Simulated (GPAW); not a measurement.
TaS2:

```
Ta S
1.0
     3.35000    0.00000    0.00000
    -1.67500    2.90119    0.00000
     0.00000    0.00000    5.86000
Ta S
1 2
Direct
  0.00000 0.00000 0.00000
  0.66667 0.33333 0.75000
  0.33333 0.66667 0.25000
```

Base run:

| Quantity | Value |
| --- | --- |
| Program | GPAW 26.7.0 |
| Functional | RPBE |
| Potentials or basis | the program's PAW data sets (release 1.2.1) made for this functional |
| Cutoff | 600 eV |
| Basis | pw |
| k mesh | 9 × 9 × 5 |
| Occupations | fermi-dirac, width 0.05 eV |
| Spin | no spin polarisation |

Its results: pressure 12.5 GPa; largest force 1.401 eV/Å.

The run is repeated on the same cell with these changes: functional from RPBE to r2SCAN; potentials or basis from the program's PAW data sets (release 1.2.1) made for this functional to GPAW PAW data sets (gpaw-data 1.2.1), newer versions. What comes out?

Pressure 8.1 GPa; largest force 1.012 eV/Å.

Caveats: this functional lacks dispersion, which binds the layers, so the pressure and a relaxed spacing across them are unreliable (some runs); forces of over 1 eV/Å show positions far from the minimum, so gaps and moduli don't describe the material at rest (some runs); the PAW data sets were made with another functional, which shifts forces and pressure a little (some runs).

Timing: of two timed runs behind this (inputs of 3 atoms), the shorter took 96 s of wall time and the longer 3.2 min, on one thread of Arm Neoverse V1. Among them: RPBE band structure, 96 s. The hosts were shared with other jobs.
